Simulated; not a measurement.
# Relaxing HfNi5

Computed with an electronic-structure code, DFT PBE, scalar-relativistic, plane waves, PAW. Cutoff 420 eV, Γ-centred k mesh, Gaussian smearing, collinear spin, first started from parallel moments.

The start is a database structure of HfNi5, space group F-43m (No. 216).

```xyz
6
Lattice="0.0000 3.2980 3.2980 3.2980 0.0000 3.2980 3.2980 3.2980 0.0000" Properties=species:S:1:pos:R:3 pbc="T T T"
Hf    3.2980    3.2980    3.2980
Ni    5.7782    5.7782    5.7782
Ni    5.7782    4.1159    4.1159
Ni    1.6490    1.6490    1.6490
Ni    4.1159    5.7782    4.1159
Ni    4.1159    4.1159    5.7782
```

Steps on the 4×4×4 mesh (6 atoms). 4 of 4 steps are shown, and the free energy counts from the last. Trial steps that were taken back and renewals of the plane-wave basis can be among the rows.

| step | ΔF (meV/atom) | V (Å³/atom) | P (GPa) | largest force component (eV/Å) |
| --- | --- | --- | --- | --- |
| 1 | 13.2 | 11.96 | 8.66 | 0.021 |
| 2 | 1.3 | 12.32 | 2.39 | 0.027 |
| 3 | 0.2 | 12.46 | 0.17 | 0.014 |
| 4 | 0.0 | 12.46 | 0.16 | 0.014 |

A final relaxation ran on a 10×10×10 mesh. The relaxed crystal, F-43m (No. 216):

```
Hf Ni
1.0
     0.00000    3.34258    3.34258
     3.34258    0.00000    3.34258
     3.34258    3.34258    0.00000
Hf Ni
1 5
Direct
  0.50000 0.50000 0.50000
  0.37209 0.87597 0.87597
  0.87597 0.87597 0.87597
  0.25000 0.25000 0.25000
  0.87597 0.87597 0.37209
  0.87597 0.37209 0.87597
```

```yaml
Volume_per_atom: 12.45 Å³
Density: 10.49 g/cm³
Energy_over_the_elements: -0.34 eV/atom
Gap_on_the_10×10×10_mesh: 0 eV (a metal)
Net_moment_per_atom: 0.09 μB
Largest_site_moment: 0.23 μB
```

The zero of energy is the elements' standard structures at the same level; no fitted shifts are applied.

The final run used a 10×10×10 mesh on its 6-atom cell and 0.10 eV smearing. The k mesh leaves about 4 meV/atom of noise in metals. Spin–orbit coupling is left out.

A structure relaxed within its symmetry needn't be a true minimum.

Cost: 3 runs of about 2.8 core-minutes in all, on Intel Xeon 6975P-C (Granite Rapids) (shared hosts).